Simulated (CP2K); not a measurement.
Runs of CP2K 2026.2 on MgBr2. Symmetry: P-3m1, No. 164, trigonal system. Conventional cell: a = 3.810 Å, b = 3.810 Å, c = 6.260 Å, α = 90.00°, β = 90.00°, γ = 120.00°. Around Br (site symmetry 3m) lie 3 Mg at 2.70 Å. Around Mg (site symmetry -3m) lie 6 Br at 2.70 Å. 

```csv
level,potentials or basis,smearing,EPS_DEFAULT,NGRIDS,points a segment of the path (NPOINTS),bands added on the path,gap on the mesh (eV),pressure (GPa),largest force (eV/Å)
PBEsol,"POTENTIAL_UZH Br GTH-PBE-q7, Mg GTH-PBE-q10; TZVP-MOLOPT-PBE-GTH basis",fermi-dirac 0.05 eV,1.0E-9,4,10,2,(a),(c),0.09
LDA,"GTH_POTENTIALS Br GTH-PADE-q7, Mg GTH-PADE-q10; TZVP-MOLOPT-PBE-GTH basis",fermi-dirac 0.05 eV,1.0E-10,4,10,2,3.83,-1.6,0.27
TB-mBJ,"POTENTIAL_UZH Br GTH-PBE-q7, Mg GTH-PBE-q10; TZVP-MOLOPT-PBE-GTH basis",fermi-dirac 0.05 eV,1.0E-9,5,8,6,4.63,-,-
r2SCAN,"POTENTIAL_UZH Br GTH-SCAN-q7, Mg GTH-SCAN-q10; TZVP-MOLOPT-SCAN-GTH basis",fermi-dirac 0.1 eV,1.0E-9,5,6,2,4.94,0.1,(b)
```

Alike in all rows: task band structure; no spin polarisation; cell as given; k mesh 8 × 8 × 5.

Question: Estimate the missing entries.

Answer: (a) 3.94; (b) 0.26; (c) 0.3.

Caveats: the cell's inner coordinates are idealised or old, which leaves forces on the atoms; the basis of atomic orbitals isn't converged, which shifts pressures, moduli and gaps; the potentials were made for another functional, which shifts forces and pressure (some runs); this functional lacks dispersion, which binds the layers, so the pressure and a relaxed spacing across them are unreliable (some runs); this is a model potential without an energy functional, so only levels have meaning (some runs).

A k mesh can miss the band edges, and the runs leave out spin-orbit coupling on Br.

Wall times with 3 atoms in the input: LDA band structure, 21 s; r2SCAN band structure, 34 s; PBEsol band structure, 34 s; TB-mBJ band structure, 68 s. They ran on one thread of Arm Neoverse V2. Launch command: `OMP_NUM_THREADS=1 cp2k.psmp -i mgbr2_bands.inp -o mgbr2_bands.out`. The times give a sense of scale, and aren't a controlled comparison. The hosts were shared with other jobs.
